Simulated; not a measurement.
# SiGe: short molecular dynamics

Aim: for SiGe, run short molecular dynamics at set temperatures.

Program: an electronic-structure code. Level of theory: DFT PBE, scalar-relativistic, plane waves, PAW. These are calculated values, not measurements.

## (1) The starting structure

Symmetry: F-43m, No. 216, cubic system. The conventional cell has a = 5.543 Å, b = 5.543 Å, c = 5.543 Å, α = 90.00°, β = 90.00°, γ = 90.00°. Si (site symmetry -43m) has 4 Ge at 2.40 Å as nearest neighbours. Ge (site symmetry -43m) has 4 Si at 2.40 Å as nearest neighbours.

Coordinates:

```cif
data_structure
_symmetry_space_group_name_H-M 'P 1'
_symmetry_Int_Tables_number 1
_cell_length_a 3.9194
_cell_length_b 3.9194
_cell_length_c 3.9194
_cell_angle_alpha 60.000
_cell_angle_beta 60.000
_cell_angle_gamma 60.000
_cell_volume 42.58
loop_
_atom_site_label
_atom_site_type_symbol
_atom_site_fract_x
_atom_site_fract_y
_atom_site_fract_z
_atom_site_occupancy
Si1 Si 0.00000 0.00000 0.00000 1
Ge1 Ge 0.75000 0.75000 0.75000 1
```

Source of the structure: the Materials Project (structure only).

## (2) A first look at the start

File input.yaml:

```yaml
crystal:
  lattice:
    - [0.0, 2.77146216, 2.77146216]
    - [2.77146216, 0.0, 2.77146216]
    - [2.77146216, 2.77146216, 0.0]
  atoms:
    - { symbol: Si, position: [0.0, 0.0, 0.0] }
    - { symbol: Ge, position: [0.75, 0.75, 0.75] }
basis:
  ecutwfc: 420
kpoints:
  mp_grid: { grid: [6, 6, 6] }
hamiltonian:
  xc: pbe
scf:
  occupations: { method: gaussian, width: 0.1 }
output:
  forces: true
  stress: true
  eigenvalues: true
```

Run with:

```
> dft run input.yaml --threads 4 --pin off --max-ram 5120MiB --backend cpu --events-out ev --progress --plain --runs-dir out
```

What it wrote, cut to the lines that bear on the results:

```text
[...]
SCF converged after 6 iterations
Free energy (F): -4930.702808 eV
[...]
E sigma→0 (E₀):  -4930.702808 eV
Entropy (-TS):   -0.000000 eV (-0.000 meV/atom)
Fermi energy:    7.807692 eV
[...]
--- Forces (eV/Å), atoms counted from 1 ---
  atom   1  Si    -0.00000000     0.00000000    -0.00000000
  atom   2  Ge     0.00000000    -0.00000000     0.00000000
[...]
--- Stress (GPa, compression-positive) ---
        2.400804      -0.000000      -0.000000
        0.000000       2.400804       0.000000
       -0.000000       0.000000       2.400804
  P = ⅓ Tr σ = 2.4008 GPa (24.008 kbar)
--- Band table (eV; the first three rows and the last of 16) ---
  k-point 0: bands = ["-16.8246", "-16.8246", "-16.8246", "-16.7966", "-16.7966", "-4.9021", "7.5024", "7.5024", "7.5024", "9.1582", "10.0344", "10.0344", "10.0344"]
[...]
```

Run time: 0.74 s. Hardware: 4 threads of an Arm CPU, shared host; peak memory 0.35 GiB.

No relaxation comes first: the listed cell is the starting point.

## (3) The perfect supercell on the trajectory's mesh

File input.yaml:

```yaml
crystal:
  lattice:
    - [-5.54292432, -5.54292432, 0.0]
    - [-5.54292432, 0.0, -5.54292432]
    - [0.0, -5.54292432, -5.54292432]
  atoms:
    - { symbol: Si, position: [0.5, 0.5, 0.5] }
    - { symbol: Si, position: [0.0, 0.5, 0.5] }
    - { symbol: Si, position: [0.5, 0.0, 0.5] }
    - { symbol: Si, position: [0.0, 0.0, 0.5] }
    - { symbol: Si, position: [0.5, 0.5, 0.0] }
    - { symbol: Si, position: [0.0, 0.5, 0.0] }
    - { symbol: Si, position: [0.5, 0.0, 0.0] }
    - { symbol: Si, position: [0.0, 0.0, 0.0] }
    - { symbol: Ge, position: [0.125, 0.125, 0.125] }
    - { symbol: Ge, position: [0.625, 0.125, 0.125] }
    - { symbol: Ge, position: [0.125, 0.625, 0.125] }
    - { symbol: Ge, position: [0.625, 0.625, 0.125] }
    - { symbol: Ge, position: [0.125, 0.125, 0.625] }
    - { symbol: Ge, position: [0.625, 0.125, 0.625] }
    - { symbol: Ge, position: [0.125, 0.625, 0.625] }
    - { symbol: Ge, position: [0.625, 0.625, 0.625] }
  symmetry: { detect: false }
basis:
  ecutwfc: 420
kpoints:
  mp_grid: { grid: [2, 2, 2], shift: [0.5, 0.5, 0.5] }
hamiltonian:
  xc: pbe
scf:
  occupations: { method: gaussian, width: 0.1 }
output:
  forces: true
  stress: true
  eigenvalues: true
```

Run with:

```
> dft run input.yaml --threads 4 --pin off --max-ram 5120MiB --backend cpu --events-out ev --progress --plain --runs-dir out
```

What it wrote, cut to the lines that bear on the results:

```text
Warning: RAYON_NUM_THREADS=4 ignored (pool sized by the plan → 4); use --threads N
[...]
Pseudopotentials: kind: paw
Pseudopotential: Si, paw, valence charge 4, recommended cutoff 420 eV (normal), Si.paw
Pseudopotential: Ge, paw, valence charge 14, recommended cutoff 420 eV (normal), Ge.paw
Functional definition: PBE
[...]
Crystal: 16 atoms, lattice volume = 340.602 Å³
Basis set: ecut = 420 eV, 6615 PW (Γ), exchange–correlation on 108×108×108 points (8 copies of the dense FFT grid, shifted against one another)
Bands: 88, of which v1, the nominal top of the filled ones, is band 72 counted from 1 (71 counted from 0)
Symmetry: 1 space group operations
k-points: 4 of 8 (time reversal used)
[...]
SCF iter   1: F=—  HF=-39445.836938 eV  |F-HF|=—  |Δ(HF+E_count)|=         —  Δρ=2.87e-3  dr2=2.43e-2  ethr=1.77e-3  ⟨swp⟩=7.2  Hψ=1363  notcnv=0
[...]
SCF iter   7: F=-39445.829806 eV  HF=-39445.829806 eV  |F-HF|=9.19e-9  |Δ(HF+E_count)|=   1.55e-7  Δρ=2.39e-6  dr2=1.42e-8  ethr=6.94e-11  ⟨swp⟩=8.8  Hψ=1411  notcnv=0
[...]
SCF converged after 7 iterations
Free energy (F): -39445.829806 eV
[...]
E sigma→0 (E₀):  -39445.829806 eV
Fermi energy:    7.788516 eV
[...]
--- Forces (eV/Å), atoms counted from 1 ---
  atom   1  Si     0.01308427     0.01309150     0.01308735
  atom   2  Si     0.01307876     0.01308492     0.01308552
  atom   3  Si     0.01308249     0.01308567     0.01308529
  atom   4  Si     0.01308460     0.01308690     0.01309098
  atom   5  Si     0.01308529     0.01308214     0.01307876
  atom   6  Si     0.01308735     0.01308504     0.01308421
  atom   7  Si     0.01309121     0.01308391     0.01308475
  atom   8  Si     0.01308545     0.01307921     0.01308272
[...]
--- Stress (GPa, compression-positive) ---
        2.395115      -0.990419      -0.990418
       -0.990419       2.395115      -0.990418
       -0.990418      -0.990418       2.395115
  P = ⅓ Tr σ = 2.3951 GPa (23.951 kbar)
--- Band table (eV) ---
[...]
```

Wall time 5.4 s (4 threads of an Arm CPU, shared host); peak memory 0.87 GiB.

## (4) A trajectory at 2600 K

36 steps of 1.5 fs with no thermostat (constant energy), velocities drawn for 2600 K, at 1.10 times the reference volume.

Changes to input.yaml since step 3:

```diff
@@ -2,5 +2,5 @@
   lattice:
-    - [-5.54292432, -5.54292432, 0.0]
-    - [-5.54292432, 0.0, -5.54292432]
-    - [0.0, -5.54292432, -5.54292432]
+    - [-5.721850557, -5.721850557, 0.0]
+    - [-5.721850557, 0.0, -5.721850557]
+    - [0.0, -5.721850557, -5.721850557]
   atoms:
@@ -22,3 +22,2 @@
     - { symbol: Ge, position: [0.625, 0.625, 0.625] }
-  symmetry: { detect: false }
 basis:
@@ -30,3 +29,5 @@
 scf:
-  occupations: { method: gaussian, width: 0.1 }
+  occupations: { method: fermi_dirac, width: 0.2241 }
+  lower_state_search: "off"
+  convergence: { dr2_threshold: 1.0e-07 }
 output:
@@ -34,2 +35,8 @@
   stress: true
-  eigenvalues: true
+md:
+  timestep: 1.5
+  n_steps: 36
+  ensemble: nve
+  temperature: 2600.0
+  initial_velocities: maxwell_boltzmann
+  seed: 27121
```

Run with:

```
> dft run input.yaml --threads 4 --pin off --max-ram 5120MiB --backend cpu --events-out ev --progress --plain --runs-dir out
```

What it wrote, cut to the lines that bear on the results:

```text
Warning: md: disabling space-group detection — thermal motion breaks the input geometry's symmetry, so no spatial operation reduces the k-mesh or symmetrises the density; time reversal is kept, so that k and −k are solved as one point where they differ and the mesh holds both, and exact [...]
Warning: output.stress: scf.convergence.dr2_threshold = 1e-7 eV (the SCF's general default) is looser than the 1.6e-9 eV advised for a printed stress (1e-10 eV for each atom of the cell: 16). What an SCF threshold leaves in a stress goes as its square root, and in the free energy as the [...]
Warning: RAYON_NUM_THREADS=4 ignored (pool sized by the plan → 4); use --threads N
band count auto-derived: 93 (N_el = 144.0; filled up to band 72; 88 by the electrons, moments and atoms)
[...]
[... 4 set-up lines as earlier in the session ...]
[...]
Crystal: 16 atoms, lattice volume = 374.662 Å³
[...]
md step    36: t =    54.00 fs  T =  1608.9 K  F+E_penalty+E_count = -39443.71223345 eV  E_kin = 3.119582 eV  conserved = -39440.59265171 eV  P_inst = -3.1509 GPa  (6 SCF iters)
SCF converged after 6 iterations
Free energy (F): -39443.712233 eV
[...]
E sigma→0 (E₀):  -39443.549436 eV
Entropy (-TS):   -0.325594 eV (-20.350 meV/atom)
Fermi energy:    6.495882 eV
[...]
--- Forces (eV/Å), atoms counted from 1 ---
  atom   1  Si     0.34666514    -0.63771792     0.70384400
  atom   2  Si     0.00225424    -0.14000237    -0.03741306
  atom   3  Si    -0.12900147     0.12058944    -0.40562004
  atom   4  Si    -1.02191732    -1.27936474    -0.93490411
  atom   5  Si    -0.71739144     0.53561400     0.46723939
  atom   6  Si    -0.61801254    -0.11942070    -0.23810706
  atom   7  Si    -0.76291237     0.65522625    -1.42549502
  atom   8  Si    -0.56830075    -0.19074189    -0.54960277
[...]
--- Stress (GPa, compression-positive) ---
       -3.893252      -1.615491      -1.378456
       -1.615491      -4.009173      -1.497185
       -1.378456      -1.497185      -4.396207
  P = ⅓ Tr σ = -4.0995 GPa (-40.995 kbar)
--- MD trajectory: 36 steps, t = 0.0 → 54.0 fs ---
  final state: T = 1608.9 K   F+E_penalty+E_count = -39443.71223345 eV   E_kin = 3.119582 eV
  conserved energy: peak-to-peak 8.227e-3 eV (5.142e-4 eV/atom) over 54.0 fs
```

Wall time 3.2 min (4 threads of an Arm CPU, shared host); peak memory 1.1 GiB.

## (5) The trajectory in numbers

Every 2 steps (energy changes from step 0; pressure with its kinetic part):

```
time (fs)  T (K)  potential (meV/atom)  conserved (meV/atom)  pressure (GPa)
      0.0   2600                   0.0                  0.00            -2.5
      3.0   2530                   8.5                  0.00            -2.4
      6.0   2330                  32.8                  0.05            -2.3
      9.0   2024                  69.9                  0.13            -2.0
     12.0   1660                 114.2                  0.25            -1.6
     15.0   1299                 158.0                  0.38            -1.2
     18.0   1008                 193.5                  0.48            -1.0
     21.0    833                 214.6                  0.51            -0.8
     24.0    795                 219.2                  0.48            -0.8
     27.0    877                 209.2                  0.41            -1.0
     30.0   1041                 189.3                  0.32            -1.2
     33.0   1242                 164.8                  0.25            -1.6
     36.0   1443                 140.5                  0.20            -1.9
     39.0   1613                 119.8                  0.17            -2.2
     42.0   1734                 105.1                  0.16            -2.5
     45.0   1795                  97.7                  0.15            -2.8
     48.0   1794                  97.9                  0.16            -3.0
     51.0   1730                 105.7                  0.17            -3.1
     54.0   1609                 120.3                  0.19            -3.2
```

Frames as positions (Å) and forces (eV/Å):

```xyz
16
Lattice="-5.722 -5.722 0.000 -5.722 0.000 -5.722 0.000 -5.722 -5.722" Properties=species:S:1:pos:R:3:forces:R:3 pbc="T T T" time_fs=36.0 T_K=1443
Si   -5.555   -5.702   -5.603   -0.409    0.138   -1.197
Si   -2.945   -3.036   -5.724   -0.171    1.328    0.316
Si   -2.711   -5.632   -2.761   -0.476   -1.265    0.104
Si   -0.118   -2.965   -2.844    0.555    1.553   -0.159
Si   -5.767   -2.575   -2.928   -0.009   -1.827    0.047
Si   -2.791   -0.016   -2.739   -0.770   -0.980   -1.324
Si   -2.737   -3.058   -0.003   -1.202    0.587    1.932
Si   -0.237    0.129   -0.207    1.932    0.206   -0.089
Ge   -1.567   -1.536   -1.261    0.827    0.237   -1.546
Ge   -4.152   -4.012   -1.577   -1.432   -1.108   -0.578
Ge   -4.547   -1.321   -4.471    1.734    0.435   -0.152
Ge   -7.114   -4.446   -4.251    0.559    0.831    0.604
Ge   -1.401   -4.326   -4.309   -0.925   -0.014    0.039
Ge   -4.296   -7.135   -4.255    1.246   -0.907    0.966
Ge   -4.268   -4.289   -7.326   -0.378   -0.386    1.181
Ge   -6.997   -7.279   -6.911   -1.079    1.172   -0.143
16
Lattice="-5.722 -5.722 0.000 -5.722 0.000 -5.722 0.000 -5.722 -5.722" Properties=species:S:1:pos:R:3:forces:R:3 pbc="T T T" time_fs=54.0 T_K=1609
Si   -5.566   -5.634   -5.753    0.347   -0.638    0.704
Si   -3.006   -2.908   -5.669    0.002   -0.140   -0.037
Si   -2.707   -5.787   -2.684   -0.129    0.121   -0.406
Si    0.034   -2.676   -2.720   -1.022   -1.279   -0.935
Si   -5.742   -2.737   -3.015   -0.717    0.536    0.467
Si   -2.864   -0.177   -2.887   -0.618   -0.119   -0.238
Si   -2.814   -3.049    0.331   -0.763    0.655   -1.425
Si   -0.022    0.270   -0.273   -0.568   -0.191   -0.550
Ge   -1.603   -1.592   -1.281    0.732    0.825    0.135
Ge   -4.182   -3.943   -1.694    0.726   -1.519    1.182
Ge   -4.581   -1.241   -4.568    1.406   -0.519    0.675
Ge   -7.064   -4.474   -4.199    0.329   -0.134    0.293
Ge   -1.475   -4.386   -4.368    0.224    0.892    1.082
Ge   -4.218   -7.193   -4.175    0.201    1.090    0.103
Ge   -4.290   -4.312   -7.351    0.512    0.320    0.539
Ge   -6.995   -7.263   -6.779   -0.662    0.100   -1.590
```

Pair distribution functions g(r) over the second half, up to half the cell's height:

```csv
r (Å),Ge-Si
2.05,0.0
2.15,0.1
2.25,1.2
2.35,4.8
2.45,9.3
2.55,4.3
2.65,3.4
2.75,1.2
2.85,0.0
2.95,0.0
3.05,0.0
3.15,0.0
3.25,0.0
```

## (6) The last frame on a finer mesh

File input.yaml:

```yaml
crystal:
  lattice:
    - [-5.721850557, -5.721850557, 0.0]
    - [-5.721850557, 0.0, -5.721850557]
    - [0.0, -5.721850557, -5.721850557]
  atoms:
    - { symbol: Si, position: [0.4759692622, 0.4968721731, 0.5085977313] }
    - { symbol: Si, position: [0.0213739418, 0.5039060086, 0.4869041024] }
    - { symbol: Si, position: [0.5076710783, 0.9653985566, 0.5037505257] }
    - { symbol: Si, position: [0.9932160057, 0.0007958743, 0.4745465395] }
    - { symbol: Si, position: [0.4775043141, 0.5260492086, 0.0008091938] }
    - { symbol: Si, position: [0.0135526867, 0.4870369663, 0.0174445962] }
    - { symbol: Si, position: [0.5412893361, 0.9505875112, 0.991635581] }
    - { symbol: Si, position: [0.9544648056, 0.0493819154, 0.9983278572] }
    - { symbol: Ge, position: [0.1672673759, 0.1129710127, 0.1109302885] }
    - { symbol: Ge, position: [0.561984947, 0.1688323389, 0.1272134455] }
    - { symbol: Ge, position: [0.109563491, 0.6909885856, 0.1073279434] }
    - { symbol: Ge, position: [0.6413403053, 0.5932876913, 0.1405010284] }
    - { symbol: Ge, position: [0.1305515752, 0.1272884716, 0.6360355107] }
    - { symbol: Ge, position: [0.6322205596, 0.1048816335, 0.6248592722] }
    - { symbol: Ge, position: [0.1093346593, 0.640421387, 0.6443266261] }
    - { symbol: Ge, position: [0.6535213553, 0.5690516883, 0.6157599961] }
basis:
  ecutwfc: 420
kpoints:
  mp_grid: { grid: [4, 4, 4] }
hamiltonian:
  xc: pbe
scf:
  occupations: { method: fermi_dirac, width: 0.2241 }
output:
  forces: true
  stress: true
  eigenvalues: true
  populations: true
```

Run with:

```
> dft run input.yaml --threads 4 --pin off --max-ram 5120MiB --backend cpu --events-out ev --progress --plain --runs-dir out
```

What it wrote:

```text
Warning: RAYON_NUM_THREADS=4 ignored (pool sized by the plan → 4); use --threads N
band count auto-derived: 93 (N_el = 144.0; filled up to band 72; 88 by the electrons, moments and atoms)
Engine: dft, aarch64-unknown-linux-gnu
[... 4 set-up lines as earlier in the session ...]
  parameter kappa = 0.804
  parameter beta = 0.06672455060314922
  exchange = pbe_x(kappa = kappa, mu = beta*pi^2/3)
  correlation = pbe_c(beta = beta)
Crystal: 16 atoms, lattice volume = 374.662 Å³
Basis set: ecut = 420 eV, 7391 PW (Γ), exchange–correlation on 120×120×120 points (8 copies of the dense FFT grid, shifted against one another)
Bands: 93, of which v1, the nominal top of the filled ones, is band 72 counted from 1 (71 counted from 0)
[... 1 set-up line as earlier in the session ...]
Space group: P1 (ITA 1), of the structure as read, at distance tolerance 7.2e-5 Å
k-points: 36 of 64 (time reversal used)
Non-local potential: Si, projectors of the file, l = 0: 2, l = 1: 2, l = 2: 2
Non-local potential: Ge, projectors of the file, l = 0: 2, l = 1: 2, l = 2: 3, l = 3: 1
PAW form: soft (Blöchl's): semilocal exchange-correlation on the pseudo side does not see the compensation charge
PAW one-centre angular grid: Si, 110 points (default); XC on 64 Gauss nodes
PAW one-centre angular grid: Ge, 590 points (default); XC on 64 Gauss nodes
Initial density: superposition of atomic densities (neutral atoms: chi_scale 0, normalization atom), corrected by the library's trained network
Initial wavefunctions: pseudopotential atomic-orbital guess
Functional: x = pbe(κ = 0.804, μ = 0.2195149727645171), c = pbe(β = 0.06672455060314922)
SCF iter   1: F=—  HF=-39443.671715 eV  |F-HF|=—  |Δ(HF+E_count)|=         —  Δρ=1.75e-3  dr2=1.57e-2  ethr=1.77e-3  ⟨swp⟩=6.1  Hψ=13112  notcnv=0
preconditioner: auto → Kerker (q_TF=auto, 2.326 Å⁻¹)  [metal: Δε(μ)=0.019 eV  Ē_g=7.937 eV  σ=0.224 eV  W_gap=0.02  n_scr=64 (ndim 8)  ℏωp=15.3 eV  f_vac=0.004  D(μ)=2.02/eV (n_scr^D=8)]
SCF iter   2: F=—  HF=-39443.668720 eV  |F-HF|=—  |Δ(HF+E_count)|=   2.99e-3  Δρ=1.20e-3  dr2=7.01e-3  ethr=1.09e-5  ⟨swp⟩=2.0  Hψ=5694  notcnv=0
SCF iter   3: F=—  HF=-39443.668354 eV  |F-HF|=—  |Δ(HF+E_count)|=   3.67e-4  Δρ=5.08e-4  dr2=1.50e-3  ethr=4.87e-6  ⟨swp⟩=2.0  Hψ=5886  notcnv=0
SCF iter   4: F=—  HF=-39443.668014 eV  |F-HF|=—  |Δ(HF+E_count)|=   3.40e-4  Δρ=2.44e-4  dr2=2.47e-4  ethr=1.04e-6  ⟨swp⟩=3.0  Hψ=6556  notcnv=0
SCF iter   5: F=—  HF=-39443.667994 eV  |F-HF|=—  |Δ(HF+E_count)|=   1.99e-5  Δρ=7.29e-5  dr2=4.17e-5  ethr=1.72e-7  ⟨swp⟩=2.1  Hψ=5620  notcnv=0
SCF iter   6: F=—  HF=-39443.667992 eV  |F-HF|=—  |Δ(HF+E_count)|=   1.71e-6  Δρ=3.72e-5  dr2=3.56e-6  ethr=2.89e-8  ⟨swp⟩=2.0  Hψ=4887  notcnv=0
SCF iter   7: F=—  HF=-39443.667993 eV  |F-HF|=—  |Δ(HF+E_count)|=   4.11e-7  Δρ=2.02e-5  dr2=1.19e-6  ethr=2.47e-9  ⟨swp⟩=2.0  Hψ=5775  notcnv=0
SCF iter   8: F=—  HF=-39443.667993 eV  |F-HF|=—  |Δ(HF+E_count)|=   1.85e-7  Δρ=4.88e-6  dr2=1.44e-7  ethr=8.26e-10  ⟨swp⟩=2.0  Hψ=6176  notcnv=0
```

It took 65 s on 4 threads of an Arm CPU, shared host.

The run hit its time limit, so its numbers aren't used.

## (7) Results

| quantity | value |
| --- | --- |
| mean temperature, second half (2600 K run) | 1502 K, spread 302 K |
| mean pressure, second half (2600 K run) | -2.3 GPa |
| mean potential energy above the perfect cell (2600 K run) | 145 meV/atom |
| mean square move, first to last frame (2600 K run) | Ge 0.10, Si 0.07 Å² |
| largest change of the conserved energy (2600 K run) | 0.51 meV/atom |

In words: Over the second half of the 2600 K run the temperature averages 1502 K, with a standard deviation of 302 K; without a thermostat part of the starting kinetic energy has gone into potential energy. The conserved energy moves by 0.51 meV/atom, 0.2 % of the kinetic energy at the starting temperature, which is small. Among the stored frames no atom gets farther than 0.4 Å from its first place (drift of the whole removed), against a shortest distance of 2.48 Å, so within this short run the atoms stay near their sites. Runs this short are not equilibrated, so the means are rough.
